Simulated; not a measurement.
All numbers below come from an electronic-structure code, DFT PBE, scalar-relativistic, plane waves, PAW. Settings: cutoff 420 eV, Γ-centred meshes no coarser than 0.19 Å⁻¹ for metals and 0.3 Å⁻¹ for insulators (2π included), Gaussian smearing.

All energies are static (0 K, no zero-point motion). Only the structures computed here compete, so a lower one can exist. For metals, differences of a few meV/atom aren't resolved. Spin–orbit coupling is left out. No run is spin-polarised.

5 distinct structures were compared, and only named types are asked about.

Problem. Which is lower for GaPt3, the Cu3Au (L1_2) or the Ni3Sn (D0_19) structure, and by how much?

Solution. The Cu3Au (L1_2) structure, by 78 meV/atom. It takes 15.3 Å³/atom against 15.4.

Problem. Which is lower for GaPt3, the A15 or the Cu3Au (L1_2) structure, and by how much?

Solution. The Cu3Au (L1_2) structure, by 438 meV/atom. It takes 15.3 Å³/atom against 16.1.

Problem. Which is lower for GaPt3, the Na3As or the Ni3Sn (D0_19) structure, and by how much?

Solution. The Ni3Sn (D0_19) structure, by 79 meV/atom. It takes 15.4 Å³/atom against 16.1.

Cost: 10 of the runs behind this (PBE cell relaxation) needed 23 s to 8.2 min of wall time each (median 2.1 min), on 1 to 4 threads of various Arm Neoverse and Intel Xeon processors (where recorded). Some hosts were shared, so the times are rough. The program was a development build.
